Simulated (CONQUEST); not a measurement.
Pt:

```
Pt
1.0
     2.77313    0.00000    0.00000
     0.00000    2.77313    0.00000
     0.00000    0.00000    3.92180
Pt
2
Direct
  0.00000 0.00000 0.00000
  0.50000 0.50000 0.50000
```

| Quantity | Value |
| --- | --- |
| Program | CONQUEST 1.3 |
| Task | single point |
| Functional | PBE |
| Potentials or basis | PseudoDojo NC PBE, DZP, grid cutoff 120 Ha |
| k mesh | 10 × 10 × 7 |
| Occupations | fermi-dirac, width 0.05 eV |
| Spin | no spin polarisation |

On this cell: pressure 12.4 GPa; largest force zero by symmetry; band gap on the k mesh none (metal or under the smearing width).

The same run follows on a disturbed copy (atoms of the box moved at random, drawn with an rms of 0.05 Å):

```
Pt
1.0
     2.77313    0.00000    0.00000
     0.00000    2.77313    0.00000
     0.00000    0.00000    3.92180
Pt
2
Direct
  0.01966 0.99481 0.99826
  0.50235 0.50026 0.49946
```

Task: What does the disturbed cell give?

Result: The energy (extrapolated to zero smearing) moves by +4.9 meV/atom; pressure 12.6 GPa; largest force 0.371 eV/Å; band gap on the k mesh none (metal or under the smearing width).

Forces on the atoms (eV/Å):
```
Pt  -0.344  0.111  0.085
Pt   0.341 -0.112 -0.080
```

Caveats: the box holds several primitive cells, so bands are folded and the points are those of the box's own zone; the basis of atomic orbitals isn't converged, which shifts pressures, moduli and gaps; the run breaks the cell's symmetry a little (some runs).

Time and hardware: of two timed runs behind this (PBE single point), the shorter took 54 s of wall time and the longer 71 s, on one thread of Intel Xeon 6975P-C (Granite Rapids). Launch command: `Conquest`. The hosts were shared with other jobs.
